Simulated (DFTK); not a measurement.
**TaC under changes of volume**

One of the cells (10.985 Å³/atom); the others are scaled copies at fixed shape and fractional positions:

```
Ta C
1.0
     0.00000    2.22300    2.22300
     2.22300    0.00000    2.22300
     2.22300    2.22300    0.00000
Ta C
1 1
Direct
  0.00000 0.00000 0.00000
  0.50000 0.50000 0.50000
```

| Item | Value |
| --- | --- |
| Program | DFTK 0.8.2 |
| Functional | PBE |
| Potentials or basis | dojo.nc.sr.pbe.v0_4_1.standard.upf (PBE) |
| Cutoff | 1116 eV |
| k mesh | 10 × 10 × 10 |
| Occupations | fermi-dirac, width 0.05 eV |
| Spin | no spin polarisation |

| volume (Å³/atom) | energy over the lowest point (meV/atom) | pressure (GPa) |
| --- | --- | --- |
| 10.326 | 78.77 | 31.0 |
| 10.546 | 42.48 | 22.0 |
| 10.766 | ? | ? |
| 10.985 | 4.19 | 6.4 |
| 11.205 | 0.00 | -0.3 |
| 11.425 | 4.49 | -6.3 |
| 11.645 | 16.83 | -11.7 |

**Question.** What does the run at 10.766 Å³/atom give?

**Answer.** Energy over the lowest point 18.01 meV/atom; pressure 13.8 GPa.

Worked out: A Birch-Murnaghan fit of order 3 (a polynomial in V^(-2/3)) to the other rows has its minimum at 11.20 Å³/atom with B0 = V·E''(V) = 324 GPa and B' = 4.2. It gives 17.98 meV/atom at 10.766 Å³/atom, against the run's 18.01, and -dE/dV = 13.8 GPa, against 13.8.

Energies are extrapolated to zero smearing.

Time and hardware: 7 timed runs behind this (PBE single point; inputs of 2 atoms) needed 27 to 33 s of wall time each (median 32 s), on one thread of AMD EPYC 9R14 (Zen 4). Launch command: `julia --threads=1 run.jl`. The hosts were shared with other jobs.
